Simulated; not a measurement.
A 5-atom cell of SnF4 started from a crystallographic database was relaxed with 3 functionals in a PAW code, cell and atoms free, the symmetry of the start kept (meshes: PBE-D3(BJ) 8×8×8, r2SCAN+rVV10 8×8×8, PBE-D4 8×8×8). No spin polarisation and no zero-point or thermal motion.

The PBE-D4 result:
```cif
data_structure
_symmetry_space_group_name_H-M 'I4/mmm'
_symmetry_Int_Tables_number 139
_cell_length_a 4.1361
_cell_length_b 4.1361
_cell_length_c 8.1107
_cell_angle_alpha 90.000
_cell_angle_beta 90.000
_cell_angle_gamma 90.000
_cell_volume 138.75
loop_
_atom_site_label
_atom_site_type_symbol
_atom_site_symmetry_multiplicity
_atom_site_Wyckoff_symbol
_atom_site_fract_x
_atom_site_fract_y
_atom_site_fract_z
_atom_site_occupancy
Sn1 Sn 2 a 0.00000 0.00000 0.00000 1
F1 F 4 e 0.00000 0.00000 0.23447 1
F2 F 4 c 0.00000 0.50000 0.00000 1
```

It is tetragonal, I4/mmm (No. 139); a = 4.136 Å, c = 8.111 Å in the conventional setting, 13.87 Å³ an atom. Sn is surrounded by 6 F at 1.90–2.07 Å; F is surrounded by 1 Sn at 1.90 Å; F is surrounded by 2 Sn at 2.07 Å.

Question: Order the functionals by the relaxed volume, smallest first.
A. r2SCAN+rVV10
B. PBE-D4
C. PBE-D3(BJ)

Answer: A (12.66 Å³/atom), B (13.87 Å³/atom), C (13.96 Å³/atom).

Question: How does the cell change with r2SCAN+rVV10?

Answer: a = 4.062 Å, c = 7.670 Å; the volume differs by -8.8 % from PBE-D4's. Sn has 6 F at 1.89–2.03 Å; F has 1 Sn at 1.89 Å; F has 2 Sn at 2.03 Å.

Question: How does the cell change with PBE-D3(BJ)?

Answer: a = 4.139 Å, c = 8.151 Å; the volume differs by +0.6 % from PBE-D4's. Sn has 6 F at 1.90–2.07 Å; F has 1 Sn at 1.90 Å; F has 2 Sn at 2.07 Å.

Wall time of the runs with 5 atoms in the input: PBE band structure, 3.4 s; PBE-D4 relaxation, 11 s; PBE-D3(BJ) relaxation, 20 s; r2SCAN+rVV10 relaxation, 59 s. They ran on 2 threads of AMD EPYC 7R13 (Zen 3). Launch command: `dft run input.yaml --threads 2 --pin off --max-ram 29491MiB --backend cpu --events-out ev --progress --plain --runs-dir out`. Each time covers all that its run computed. The hosts were shared, and the program was a development build.
